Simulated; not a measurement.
Input and command of a calculation (plane waves; scalar-relativistic PAW potentials unless the input names others):

```yaml
crystal:
  lattice:
    - [4.17876004, 0.0, 0.0]
    - [0.0, 4.17876004, 0.0]
    - [0.0, 0.0, 4.17876004]
  atoms:
    - { symbol: Ba, position: [0.0, 0.0, 0.0] }
    - { symbol: Hg, position: [0.5, 0.5, 0.5] }
basis:
  ecutwfc: 500
kpoints:
  mp_grid: { grid: [12, 12, 12] }
hamiltonian:
  xc: r2scan
scf:
  occupations: { method: gaussian, width: 0.15 }
  max_iter: 80
output:
  forces: true
  eigenvalues: true
  stress: true
magnetization:
  spin_polarized: true
  initial_magnetization: 15
```

```bash
dft run input.yaml --threads 1 --pin off --max-ram 1228MiB --backend cpu --events-out ev --progress --plain --runs-dir out
```

Abridged log:
```
Basis set: ecut = 500 eV, 1863 PW (Γ), exchange–correlation on 128×128×128 points (64 copies of the dense FFT grid, shifted against one another)
Bands: 27, of which v1, the nominal top of the filled ones, is band 15 counted from 1 (14 counted from 0)
Symmetry: 48 space group operations
k-points: 84 of 1728
SCF iter   1: F=—  HF=-19745.766243 eV  |F-HF|=—  |Δ(HF+E_count)|=         —  Δρ=2.43e-1 (↑2.43e-1 ↓1.23e-1) dr2=2.03e2  dr2_τ=1.72e0  dr2_m=7.49e0  M=15.000 μB ∫|m|=15.000 μB  β_m=1.00  ethr=3.10e-3  ⟨swp⟩=10.0  Hψ=28048  notcnv=0
spin=Collinear: Kerker preconditioning applied to the charge; magnetization (m = ρ↑ − ρ↓) channel mixes plain (no charge-response kernel on spin).
SCF iter   2: F=—  HF=-19781.853636 eV  |F-HF|=—  |Δ(HF+E_count)|=         —  Δρ=1.72e-1 (↑1.32e-1 ↓1.72e-1) dr2=2.93e0  dr2_τ=3.49e0  dr2_m=1.51e1  M=2.000 μB ∫|m|=2.004 μB  β_m=0.30  ethr=3.10e-3  ⟨swp⟩=4.6  Hψ=14431  notcnv=0  defer=252
Mixer restart at iter 2: flushing history
SCF iter   3: F=—  HF=-19787.698465 eV  |F-HF|=—  |Δ(HF+E_count)|=    5.84e0  Δρ=1.17e-1 (↑9.55e-2 ↓1.17e-1) dr2=9.57e-1  dr2_τ=4.50e-2  dr2_m=7.45e0  M=1.838 μB ∫|m|=1.840 μB  β_m=0.30  ethr=3.10e-3  ⟨swp⟩=3.6  Hψ=9562  notcnv=0  defer=499  κ⁻¹=1.0e0(r=1)
SCF iter   4: F=—  HF=-19790.179160 eV  |F-HF|=—  |Δ(HF+E_count)|=    2.48e0  Δρ=7.62e-2 (↑7.39e-2 ↓7.62e-2) dr2=4.66e-2  dr2_τ=2.50e-2  dr2_m=3.76e0  M=1.663 μB ∫|m|=1.664 μB  β_m=0.30  ethr=3.10e-3  ⟨swp⟩=3.7  Hψ=10202  notcnv=0  defer=504  κ⁻¹=1.1e-2(r=2)
SCF iter   5: F=—  HF=-19791.598349 eV  |F-HF|=—  |Δ(HF+E_count)|=    1.42e0  Δρ=5.40e-2 (↑5.40e-2 ↓5.38e-2) dr2=2.46e-2  dr2_τ=1.11e-2  dr2_m=1.94e0  M=1.438 μB ∫|m|=1.438 μB  β_m=0.30  ethr=1.55e-4  ⟨swp⟩=2.7  Hψ=8739  notcnv=0  defer=500  κ⁻¹=2.3e-4(r=3)
SCF iter   6: F=—  HF=-19792.358201 eV  |F-HF|=—  |Δ(HF+E_count)|=   7.60e-1  Δρ=3.91e-2 (↑3.84e-2 ↓3.91e-2) dr2=9.22e-3  dr2_τ=5.39e-3  dr2_m=1.00e0  M=1.240 μB ∫|m|=1.242 μB  β_m=0.43  ethr=8.19e-5  ⟨swp⟩=2.5  Hψ=8380  notcnv=0  defer=501
Mixer restart at iter 6: flushing history
spin-set hold released at iteration 6 (site moments contracting): the magnetisation degrees of freedom join the quasi-Newton model from the next iteration; the mixer history was flushed
SCF iter   7: F=—  HF=-19792.922310 eV  |F-HF|=—  |Δ(HF+E_count)|=   5.64e-1  Δρ=2.33e-2 (↑2.33e-2 ↓2.33e-2) dr2=7.18e-3  dr2_τ=2.12e-3  dr2_m=3.63e-1  M=0.979 μB ∫|m|=0.987 μB  β_m=0.68  ethr=3.07e-5  ⟨swp⟩=2.1  Hψ=8445  notcnv=0  defer=497  κ⁻¹=1.0e0(r=1)
SCF iter   8: F=—  HF=-19793.386764 eV  |F-HF|=—  |Δ(HF+E_count)|=   4.64e-1  Δρ=2.88e-3 (↑2.46e-3 ↓2.88e-3) dr2=1.95e-3  dr2_τ=3.30e-5  dr2_m=4.58e-3  M=0.416 μB ∫|m|=0.443 μB  β_m=0.70  ethr=2.39e-5  ⟨swp⟩=2.3  Hψ=8585  notcnv=0  defer=495  κ⁻¹=1.5e-3(r=2)
   ...
SCF iter  13: F=—  HF=-19793.472496 eV  |F-HF|=—  |Δ(HF+E_count)|=   2.59e-4  Δρ=9.93e-5 (↑8.39e-5 ↓9.93e-5) dr2=1.25e-6  dr2_τ=1.16e-7  dr2_m=5.40e-6  M=0.001 μB ∫|m|=0.006 μB  β_m=0.58  ethr=1.39e-8  ⟨swp⟩=3.0  Hψ=7147  notcnv=0  defer=489  κ⁻¹=1.8e-6(r=7)
SCF iter  14: F=—  HF=-19793.472570 eV  |F-HF|=—  |Δ(HF+E_count)|=   7.37e-5  Δρ=3.62e-5 (↑3.13e-5 ↓3.62e-5) dr2=7.15e-7  dr2_τ=2.58e-8  dr2_m=6.45e-7  M=-0.001 μB ∫|m|=0.002 μB  β_m=1.20  ethr=4.16e-9  ⟨swp⟩=3.2  Hψ=8399  notcnv=0  defer=489  κ⁻¹=5.8e-7(r=8)
SCF iter  15: F=—  HF=-19793.472576 eV  |F-HF|=—  |Δ(HF+E_count)|=   5.71e-6  Δρ=8.86e-6 (↑8.86e-6 ↓5.37e-6) dr2=1.30e-7  dr2_τ=6.78e-10  dr2_m=1.59e-8  M=-0.001 μB ∫|m|=0.001 μB  β_m=1.20  ethr=2.38e-9  ⟨swp⟩=2.8  Hψ=6382  notcnv=0  defer=489  κ⁻¹=4.4e-8(r=8)
SCF iter  16: F=—  HF=-19793.472576 eV  |F-HF|=—  |Δ(HF+E_count)|=   3.20e-7  Δρ=5.46e-6 (↑5.46e-6 ↓4.13e-6) dr2=6.16e-8  dr2_τ=5.39e-10  dr2_m=3.75e-9  M= 0.000 μB ∫|m|=0.000 μB  β_m=1.20  ethr=3.33e-10  ⟨swp⟩=11.9  Hψ=26862  notcnv=0  κ⁻¹=3.4e-6(r=8)
SCF iter  17: F=—  HF=-19793.472576 eV  |F-HF|=—  |Δ(HF+E_count)|=   1.24e-7  Δρ=2.52e-6 (↑2.52e-6 ↓2.18e-6) dr2=1.36e-8  dr2_τ=1.21e-10  dr2_m=3.02e-10  M=0.000 μB ∫|m|=0.000 μB  β_m=0.88  ethr=2.05e-10  ⟨swp⟩=5.5  Hψ=18052  notcnv=0  κ⁻¹=4.6e-6(r=8)
SCF iter  18: F=—  HF=-19793.472576 eV  |F-HF|=—  |Δ(HF+E_count)|=   1.52e-8  Δρ=1.11e-6 (↑1.11e-6 ↓9.83e-7) dr2=1.46e-9  dr2_τ=2.28e-11  dr2_m=3.17e-10  M=0.000 μB ∫|m|=0.000 μB  β_m=1.20  ethr=4.52e-11  ⟨swp⟩=4.1  Hψ=12534  notcnv=0  κ⁻¹=3.0e-6(r=8)
SCF iter  19: F=—  HF=-19793.472576 eV  |F-HF|=—  |Δ(HF+E_count)|=   8.98e-9  Δρ=4.67e-7 (↑4.63e-7 ↓4.67e-7) dr2=2.59e-10  dr2_τ=6.74e-12  dr2_m=3.46e-11  M=0.000 μB ∫|m|=0.000 μB  β_m=0.59  ethr=4.88e-12  ⟨swp⟩=3.9  Hψ=11371  notcnv=0  κ⁻¹=7.1e-7(r=8)
SCF iter  20: F=-19793.472576 eV  HF=-19793.472576 eV  |F-HF|=2.91e-10  |Δ(HF+E_count)|=   1.46e-9  Δρ=3.15e-7 (↑2.70e-7 ↓3.15e-7) dr2=1.13e-10  dr2_τ=3.08e-12  dr2_m=1.22e-11  M=0.000 μB ∫|m|=0.000 μB  ethr=1.00e-12  ⟨swp⟩=3.0  Hψ=9033  notcnv=0
SCF 1 converged in 20 iterations: F = -19793.472576 eV  dr2 = 1.13e-10
WARN: the starting moments were not kept: the SCF closed with an absolute magnetisation of 7.1e-6 μB, where they sum to 15 μB in size (2 sites). That is at most 0.1 of that sum. Measured as dr2_m measures the in/out step, that magnetisation stands 4.4e-12 eV from none, at or under the dr2_threshold of 1.0e-7 eV: it is no larger than a step whose dr2_m would equal this threshold. The system may hold no moment; this SCF shows only that its start led to no more than that. To try another start: raise the starting moments (crystal.atoms[].spin, magnetization.per_species, magnetization.initial_magne ...
this state was not tested for a lower state beside it, because the mixer in use, unlike msr1, does not test its closes by its own steps (another_mixer; see scf.mixing.algorithm and scf.lower_state_search)
SCF converged after 20 iterations
Magnetization: 0.0000 μB (15.0000 up, 15.0000 down)
Absolute magnetization: 0.0000 μB (∫|ρ↑−ρ↓|, with the PAW one-centre terms)
Spin contamination: 0.0000 ħ² per cell (⟨S²⟩ above its minimum at these occupations)
Per-site moments (μB) at R_I (Å): [(1.17058151e-6, 1.49280134), (2.18857489e-6, 1.49280134)]
Free energy (F): -19793.472576 eV
Harris-Foulkes:  -19793.472576 eV  (|F-HF|=2.91e-10)
Internal energy: -19793.454348 eV  (E = F + TS)
E sigma→0 (E₀):  -19793.463462 eV
Entropy (-TS):   -0.018228 eV (-9.114 meV/atom)
Fermi energy:    10.211852 eV
--- Forces (eV/Å), atoms counted from 1 ---
  atom   1  Ba     0.00000000     0.00000000     0.00000000
  atom   2  Hg     0.00000000     0.00000000     0.00000000
--- Stress (GPa, compression-positive) ---
       -0.312272       0.000000       0.000000
        0.000000      -0.312272       0.000000
        0.000000       0.000000      -0.312272
  P = ⅓ Tr σ = -0.3123 GPa (-3.123 kbar)
```

Apart from outputs and empty bands, the input differs from a reference run on usual settings in magnetization: not typed → {"spin_polarized": true, "initial_magnetization": 15}; scf.max_iter: not typed → 80. The reference, at the same geometry (not necessarily relaxed), gave pressure -0.31 GPa, largest force 0.000 eV/Å, no gap on the mesh. This run converged in 20 SCF iterations (reference: 8) with an energy at zero smearing within 0.01 meV/atom of the reference's, pressure -0.31 GPa, largest force 0.000 eV/Å, no gap on the mesh.

Run times: of two timed runs behind this (inputs of 2 atoms), the shorter took 9.5 s of wall time and the longer 33 s, on one thread (processor not recorded). For example: r2SCAN single point, 9.5 s. The program was a development build.
